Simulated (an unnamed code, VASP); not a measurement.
## C (Diamond) in two plane-wave programs

One calculation is typed for both programs; each brings its own data sets. How far apart do they land? The cell is taken from a series of runs on this material, whose earlier steps may have relaxed, scaled, displaced or heated it; both programs get it as it stands.

Method: plane waves, with VASP 6.6.1 beside it; PBE, in the unnamed code.

## 1. The starting structure

The structure is cubic, space group Fd-3m (No. 227). Conventional cell: a = 3.519 Å, b = 3.519 Å, c = 3.519 Å, α = 90.00°, β = 90.00°, γ = 90.00°. C has 4 C at 1.52 Å nearest.

## 2. The unnamed code: single point, PBE, pair 1

The unnamed code runs on its default PAW (the set named soft_2) files.

With cell and atoms fixed, the geometry can't cause a difference; cores, projectors, grids and the points listed under the comparison can.

File input.yaml:

```yaml
crystal:
  lattice:
    - [0.0, 1.7592674508, 1.7592674508]
    - [1.7592674508, 0.0, 1.7592674508]
    - [1.7592674508, 1.7592674508, 0.0]
  atoms:
    - { symbol: C, position: [0.75, 0.75, 0.75] }
    - { symbol: C, position: [0.5, 0.5, 0.5] }
kpoints:
  mp_grid: { grid: [11, 11, 11] }
scf:
  occupations: { method: fixed }
hamiltonian:
  xc: pbe
  pseudopotentials: { kind: paw }
output:
  optics:
    e_range: [0, 14]
    de: 0.05
    sigma: 0.1
    nscf_kmesh: { grid: [12, 12, 12] }
    bands: { spectra_wanted_up_to: 14 }
```

The run is started by

```console
> dft run input.yaml --threads 4 --pin off --max-ram 8192MiB --backend cpu --events-out ev --progress --plain --runs-dir out
```

Numbers of over 12 decimals in the logs are rounded to 6 here.

What it wrote:

```text
Engine: dft, x86_64-unknown-linux-gnu
Pseudopotentials: kind: paw
Pseudopotential: C, paw, valence charge 4, recommended cutoff 420 eV (normal), C.paw
Functional definition: PBE
  parameter kappa = 0.804
  parameter beta = 0.066725
  exchange = pbe_x(kappa = kappa, mu = beta*pi^2/3)
  correlation = pbe_c(beta = beta)
Crystal: 2 atoms, lattice volume = 10.890 Å³
Basis set: ecut = 420 eV, 181 PW (Γ)
Bands: 8, of which v1, the nominal top of the filled ones, is band 4 counted from 1 (3 counted from 0)
Symmetry: 48 space group operations
Space group: Fd-3m (ITA 227), of the structure as read, at distance tolerance 2.2e-5 Å
k-points: 56 of 1331
Non-local potential: C, projectors of the file, l = 0: 2, l = 1: 2, l = 2: 1
PAW form: soft (Blöchl's): semilocal exchange-correlation on the pseudo side does not see the compensation charge
PAW one-centre angular grid: C, 110 points (default); XC on 64 Gauss nodes
Initial density: superposition of atomic densities (neutral atoms: chi_scale 0, normalization atom), corrected by the library's trained network
Initial wavefunctions: pseudopotential atomic-orbital guess
Functional: x = pbe(κ = 0.804, μ = 0.219515), c = pbe(β = 0.066725)
SCF iter   1: F=—  HF=-501.583677 eV  |F-HF|=—  |Δ(HF+E_count)|=         —  Δρ=2.10e-3  dr2=1.03e-4  ethr=1.77e-3  ⟨swp⟩=3.9  Hψ=2654  notcnv=0  defer=89
preconditioner: auto → none  [insulator: Δε(μ)=4.227 eV  Ē_g=20.238 eV  n_scr=0 (ndim 8)  ℏωp=31.8 eV  f_vac=0.000  ε∞_Penn≈3.5]
SCF iter   2: F=—  HF=-501.583813 eV  |F-HF|=—  |Δ(HF+E_count)|=   1.36e-4  Δρ=1.02e-3  dr2=1.84e-5  ethr=1.29e-6  ⟨swp⟩=2.0  Hψ=1141  notcnv=0  defer=101
SCF iter   3: F=—  HF=-501.583888 eV  |F-HF|=—  |Δ(HF+E_count)|=   7.46e-5  Δρ=1.30e-4  dr2=4.51e-7  ethr=2.30e-7  ⟨swp⟩=2.3  Hψ=703  notcnv=0  defer=62
SCF iter   4: F=—  HF=-501.583888 eV  |F-HF|=—  |Δ(HF+E_count)|=   1.46e-7  Δρ=1.11e-5  dr2=8.07e-9  ethr=5.64e-9  ⟨swp⟩=2.4  Hψ=650  notcnv=0
SCF iter   5: F=—  HF=-501.583888 eV  |F-HF|=—  |Δ(HF+E_count)|=   1.01e-8  Δρ=2.39e-6  dr2=4.06e-10  ethr=1.01e-10  ⟨swp⟩=2.0  Hψ=671  notcnv=0
SCF iter   6: F=—  HF=-501.583888 eV  |F-HF|=—  |Δ(HF+E_count)|=  1.12e-10  Δρ=6.46e-7  dr2=2.97e-11  ethr=5.08e-12  ⟨swp⟩=2.0  Hψ=670  notcnv=0
SCF iter   7: F=-501.583888 eV  HF=-501.583888 eV  |F-HF|=3.98e-13  |Δ(HF+E_count)|=  1.01e-11  Δρ=8.12e-8  dr2=4.79e-13  ethr=1.00e-12  ⟨swp⟩=3.2  Hψ=1587  notcnv=0
SCF 1 converged in 7 iterations: F = -501.583888 eV  dr2 = 4.79e-13
  greatest PAW one-centre occupation: 0.651 electrons in one spin orbital (limit 2), on the C atom at site 1 (counted from 0), in its partial waves of l = 0
NSCF: frozen V_eff on 72 k-points
NSCF: frozen V_eff on 1 k-points
output.optics: what the bands over the 10 summed would add to eps1, eps2 and the energy-loss function is held between a lower and an upper bound (5 Lanczos steps). eps1, eps2 and their loss function (loss_summed_bands) are given on every row as the summed bands alone make them. Along an axis, on a row where the two bounds hold the loss function to about 1 % of the greater of itself and 0.5 % of |1/eps|, its cell (loss_completed) is given, with the completed eps1 and eps2 that it is formed of (a cell that is left empty reads nan in the table and null in the record). The two bounds hold it so along every axis on all 281 rows up to 14.000 eV. [rest of the remark cut]
SCF converged after 7 iterations
Free energy (F): -501.583888 eV
Harris-Foulkes:  -501.583888 eV  (|F-HF|=3.98e-13)
Internal energy: -501.583888 eV  (E = F + TS)
E sigma→0 (E₀):  -501.583888 eV
Fermi energy:    14.066651 eV
--- Per-component energies (eV) ---
  E_band       = 38.651623
  E_kinetic    = 187.400422
  E_local      = -119.428808  (includes V_loc(G=0)·N_el)
  E_nonlocal   = 53.835256
  E_hartree    = 26.204346
  E_xc         = -98.170654
  E_vxc        = -121.927854  (∫ρ·V_xc dr)
  E_paw        = -198.695915  (= ΣΔE_a)
  E_vpaw       = -13.636095  (= ΣTr[D̂ρ^β])
  E_aug_tail   = 0.000015  (compensation charges beyond the density's cutoff)
  E_ewald      = -352.728550
  E_smearing   = -0.000000  (= −TS)
  E_closure    = 0.000000  (closes the sum)
  Σ components = -501.583888   (vs F -501.583888, Δ=0.00e0)
--- Band table (eV; the first three rows and the last of 56) ---
  k-point 0: bands = ["-7.9706", "14.0667", "14.0667", "14.0667", "19.7748", "19.7748", "19.7748", "28.2861"]
  k-point 1: bands = ["-7.7355", "12.5909", "13.6705", "13.6705", "20.2902", "20.2902", "20.6465", "28.4467"]
  k-point 2: bands = ["-7.0332", "9.6679", "12.8533", "12.8533", "21.3500", "21.3500", "21.9093", "28.8954"]
  k-point 55: bands = ["1.1587", "2.3413", "4.7729", "6.4290", "23.3950", "25.5975", "27.1887", "27.5623"]
```

Wall time 3.5 s (4 threads of Intel Xeon at 2.50GHz (Skylake/Cascade Lake), shared host); peak memory 0.47 GiB.

## 3. VASP: single point, PBE, pair 1

The same cell, functional and mesh now go to VASP, with its own data sets.

Lines of VASP's logs that name or quote its potential files are left out.

File INCAR:

```
SYSTEM = C
PREC = Accurate
ENCUT = 520
EDIFF = 1E-06
NELM = 120
ISMEAR = 0
SIGMA = 0.01
LREAL = .FALSE.
ALGO = Normal
GGA = PE
NBANDS = 10
LORBIT = 11
LWAVE = .FALSE.
LCHARG = .FALSE.
ISIF = 2
LASPH = .TRUE.
GGA_COMPAT = .FALSE.
EFERMI = MIDGAP
```

File POSCAR:

```
C
1.0
    0.0000000000      1.7592674508      1.7592674508
    1.7592674508      0.0000000000      1.7592674508
    1.7592674508      1.7592674508      0.0000000000
C
2
Direct
    0.7500000000      0.7500000000      0.7500000000
    0.5000000000      0.5000000000      0.5000000000
```

File KPOINTS:

```
Automatic mesh
0
Gamma
11 11 11
0 0 0
```

PAW data sets: C (PBE family, release 64).

The run is started by

```console
> mpirun -np 1 vasp_std
```

What it wrote:

```text
[banner, memory and clock lines left out]
running    1 mpi-ranks, on    1 nodes
 distrk:  each k-point on    1 cores,    1 groups
 distr:  one band on    1 cores,    1 groups

 POSCAR found type information on POSCAR C
 POSCAR found :  1 types and       2 ions
 LDA part: xc-table for (Slater+PW92), standard interpolation
 POSCAR, INCAR and KPOINTS ok, starting setup
 FFT: planning ... GRIDC
 FFT: planning ... GRID_SOFT
 FFT: planning ... GRID
 WAVECAR not read
 entering main loop
       N       E                     dE             d eps       ncg     rms          rms(c)
DAV:   1    -0.108203935744E+01   -0.10820E+01   -0.50921E+03  1204   0.782E+02
DAV:   2    -0.186002858556E+02   -0.17518E+02   -0.17188E+02  1538   0.127E+02
DAV:   3    -0.188712182326E+02   -0.27093E+00   -0.27026E+00  1312   0.123E+01
DAV:   4    -0.188717631752E+02   -0.54494E-03   -0.54493E-03  1264   0.620E-01
DAV:   5    -0.188717637742E+02   -0.59907E-06   -0.59909E-06  1246   0.196E-02    0.586E+00
DAV:   6    -0.183308211585E+02    0.54094E+00   -0.30140E-01  1168   0.415E+00    0.351E+00
DAV:   7    -0.181489420176E+02    0.18188E+00   -0.35956E-01  1232   0.460E+00    0.827E-01
DAV:   8    -0.181507893517E+02   -0.18473E-02   -0.83918E-03  1152   0.745E-01    0.449E-02
DAV:   9    -0.181508201357E+02   -0.30784E-04   -0.66569E-05  1360   0.697E-02    0.246E-02
DAV:  10    -0.181508399666E+02   -0.19831E-04   -0.14912E-05  1168   0.377E-02    0.514E-03
DAV:  11    -0.181508400300E+02   -0.63393E-07   -0.19645E-07  1004   0.450E-03
   1 F= -.18150840E+02 E0= -.18150840E+02  d E =0.000000E+00
```

Hardware: 1 MPI rank of Intel Xeon at 2.80GHz (Skylake/Cascade Lake), shared host.

Parts of OUTCAR (step 3):

```text
ion  position               nearest neighbor table
   1  0.750  0.750  0.750-   2 1.52   2 1.52   2 1.52   2 1.52
   2  0.500  0.500  0.500-   1 1.52   1 1.52   1 1.52   1 1.52

  LATTYP: Found a face centered cubic cell.
 ALAT       =     3.5185349016

 Subroutine GETGRP returns: Found 48 space group operations
 (whereof 24 operations were pure point group operations)

The static configuration has the point symmetry T_d .
 The point group associated with its full space group is O_h .

 Found     56 irreducible k-points:

   k-points           NKPTS =     56   k-points in BZ     NKDIM =     56   number of bands    NBANDS=     10

   dimension x,y,z NGX =    20 NGY =   20 NGZ =   20
   dimension x,y,z NGXF=    40 NGYF=   40 NGZF=   40

   ENCUT  =  520.0 eV  38.22 Ry    6.18 a.u.   4.63  4.63  4.63*2*pi/ulx,y,z

   NELECT =       8.0000    total number of electrons

 k-points in reciprocal lattice and weights: Automatic mesh
   0.00000000  0.00000000  0.00000000       0.001
   0.09090909  0.00000000  0.00000000       0.006
   0.18181818  0.00000000  0.00000000       0.006
   0.27272727  0.00000000  0.00000000       0.006
   0.36363636  0.00000000  0.00000000       0.006
   0.45454545  0.00000000  0.00000000       0.006
   0.09090909  0.09090909  0.00000000       0.005
   0.18181818  0.09090909  0.00000000       0.018
   0.27272727  0.09090909  0.00000000       0.018
[...]
-0.36363636  0.45454545  0.18181818       0.018
  -0.27272727  0.45454545  0.18181818       0.018

 average (electrostatic) potential at core
       1 -44.7867       2 -44.7867

 E-fermi :  12.4393

 k-point     1 :       0.0000    0.0000    0.0000
  band No.  band energies     occupation
      1     -11.7040      2.00000
      2      10.3297      2.00000
      3      10.3297      2.00000
      4      10.3297      2.00000
      5      16.0328      0.00000
      6      16.0328      0.00000
      7      16.0328      0.00000
      8      24.6103      0.00000
      9      30.1552      0.00000
    ...

 k-point     2 :       0.0909    0.0000    0.0000
  band No.  band energies     occupation
      1     -11.4689      2.00000
      2       8.8570      2.00000
      3       9.9350      2.00000
      4       9.9350      2.00000
      5      16.5504      0.00000
      6      16.5504      0.00000
      7      16.9084      0.00000
      8      24.7687      0.00000
      9      30.5354      0.00000
    ...

 k-point     3 :       0.1818    0.0000    0.0000
  band No.  band energies     occupation
      1     -10.7662      2.00000
      2       5.9348      2.00000
      3       9.1200      2.00000
      4       9.1200      2.00000
      5      17.6113      0.00000
      6      17.6113      0.00000
      7      18.1765      0.00000
      8      25.2096      0.00000
      9      31.2653      0.00000
    ...

  Total        1.4927761      1.4927761      1.4927761      0.0000000     -0.0000000      0.0000000
  in kB      219.6239220    219.6239220    219.6239220      0.0000000     -0.0000000      0.0000000
  external PRESSURE =     219.6239220 kB  Pullay stress =       0.0000000 kB

  energy-cutoff  :      520.00
  volume of cell :       10.89
      direct lattice vectors                 reciprocal lattice vectors
     0.000000000  1.759267451  1.759267451    -0.284209203  0.284209203  0.284209203
     1.759267451  0.000000000  1.759267451     0.284209203 -0.284209203  0.284209203
     1.759267451  1.759267451  0.000000000     0.284209203  0.284209203 -0.284209203

 POSITION                                       TOTAL-FORCE (eV/Angst)
 -----------------------------------------------------------------------------------
      2.63890      2.63890      2.63890         0.000000     -0.000000     -0.000000
      1.75927      1.75927      1.75927        -0.000000      0.000000      0.000000
 -----------------------------------------------------------------------------------
    total drift:                                0.000000     -0.000000      0.000000

  FREE ENERGIE OF THE ION-ELECTRON SYSTEM (eV)
  ---------------------------------------------------
  free  energy   TOTEN  =       -18.1508400300 eV

  energy  without entropy=      -18.1508400300  energy(sigma->0) =      -18.15084003

 total charge
# of ion       s       p       d       tot
------------------------------------------
    1        0.836   1.791   0.000   2.628
    2        0.836   1.791   0.000   2.628
--------------------------------------------------
tot          1.673   3.583   0.000   5.256

[... 3 further parts left out ...]
```

The run ends at a pressure of 21.96 GPa.

## 4. Differences

Known differences besides the potentials themselves: fixed occupations in the unnamed code, narrow Gaussian smearing in VASP; the cutoff is 420 eV in the unnamed code and 520 eV in VASP. Total energies have different zeros and are not compared.

Both answers:

```
              quantity  unnamed  VASP  difference
gap on the k mesh (eV)   4.226  4.219      +0.007
```

A gap on the mesh is an upper bound, since the band edges may lie between its points.

## 5. VASP: single point, PBE, pair 2

With cell and atoms fixed, the geometry can't cause a difference; cores, projectors, grids and the points listed under the comparison can. The cell compared in this pair holds 11.12 Å³, against 10.89 Å³ for the pair before.

INCAR is that of step 3.

File POSCAR:

```
C
1.0
    0.0000000000      1.7714007132      1.7714007132
    1.7714007132      0.0000000000      1.7714007132
    1.7714007132      1.7714007132      0.0000000000
C
2
Direct
    0.7500000000      0.7500000000      0.7500000000
    0.5000000000      0.5000000000      0.5000000000
```

KPOINTS is that of step 3.

The run is started by

```console
> mpirun -np 1 vasp_std
```

What it wrote:

```text
[... set-up lines as in an earlier step ...]
 entering main loop
       N       E                     dE             d eps       ncg     rms          rms(c)
DAV:   1    -0.139684756309E+01   -0.13968E+01   -0.49609E+03  1210   0.770E+02
DAV:   2    -0.185979385519E+02   -0.17201E+02   -0.16489E+02  1530   0.126E+02
DAV:   3    -0.188532327770E+02   -0.25529E+00   -0.25480E+00  1302   0.121E+01
DAV:   4    -0.188537030269E+02   -0.47025E-03   -0.47023E-03  1184   0.622E-01
[...]
DAV:   9    -0.181749129607E+02   -0.33051E-04   -0.66334E-05  1362   0.695E-02    0.243E-02
DAV:  10    -0.181749328342E+02   -0.19873E-04   -0.15290E-05  1158   0.379E-02    0.513E-03
DAV:  11    -0.181749328884E+02   -0.54182E-07   -0.19800E-07   996   0.448E-03
   1 F= -.18174933E+02 E0= -.18174933E+02  d E =0.000000E+00
```

Parts of OUTCAR (step 5):

```text
  Total        0.8156462      0.8156462      0.8156462      0.0000000      0.0000000      0.0000000
  in kB      117.5525261    117.5525261    117.5525261      0.0000000      0.0000000      0.0000000
  external PRESSURE =     117.5525261 kB  Pullay stress =       0.0000000 kB

 POSITION                                       TOTAL-FORCE (eV/Angst)
 -----------------------------------------------------------------------------------
      2.65710      2.65710      2.65710        -0.000000     -0.000000      0.000000
      1.77140      1.77140      1.77140         0.000000      0.000000     -0.000000
 -----------------------------------------------------------------------------------
    total drift:                                0.000000     -0.000000      0.000000

  FREE ENERGIE OF THE ION-ELECTRON SYSTEM (eV)
  ---------------------------------------------------
  free  energy   TOTEN  =       -18.1749328884 eV

  energy  without entropy=      -18.1749328884  energy(sigma->0) =      -18.17493289

[... 1 part as in an earlier step ...]

[... 2 further parts left out ...]
[key lines of the parts left out:]
E-fermi :  12.1111
```

The run ends at a pressure of 11.76 GPa.

[end of part 1 of 2]

[Lines on the potential files, build, host, timing and source positions are cut from VASP's logs without a mark.]

[Logs are printed without paths, hosts, clocks, repeated set-up lines and the standing remarks that a program may print on its own settings, such as how far it seeks lower states.]

[Hosts, paths, dates, database ids (printed as entryN), source tags and the programs' standing remarks are cut or masked in the printed files.]

[VASP runs that did not converge can be left out without a line of their own.]
